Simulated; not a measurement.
**SnAs: changes ranked by their effect on the pressure**

```xyz
2
Lattice="0.0000 2.8769 2.8769 2.8769 0.0000 2.8769 2.8769 2.8769 0.0000" Properties=species:S:1:pos:R:3 pbc="T T T"
Sn    2.8769    2.8769    2.8769
As    0.0000    0.0000    0.0000
```

Atom numbers follow the list: Sn1, As2.

The cell is the one relaxed in the Materials Project (mp-2182), not relaxed further here; entries there can be hypothetical.

Level of theory: DFT, PBE, all-electron LAPW, scalar-relativistic.

Numerical set-up: a Γ-centred 11×11×11 k mesh, Fermi–Dirac smearing of 0.03 eV, basis error target 1 meV/atom, no spin polarisation.

Spin–orbit coupling is off unless a change turns it on.

In this reference run the pressure is 1.8 GPa (positive in compression). Each change below is made alone, on the same k mesh, with fractional coordinates held unless an atom is moved; x, y and z are the Cartesian axes.

**Question.** Order the changes by the shift of the pressure, most negative first.
A. volume scaled by 0.98
B. functional lda
C. functional pbesol
D. volume scaled by 1.02
E. functional r2scan
F. spin-orbit coupling on

**Answer.** B (-4.9 GPa), C (-3.3 GPa), E (-1.9 GPa), D (-1.4 GPa), F (0.0 GPa), A (+1.5 GPa).

Timing: 7 timed runs behind this (inputs of 2 atoms) took 14 s to 2.7 min of wall time each (median 29 s), on one thread (processor not recorded). The program was a development build.
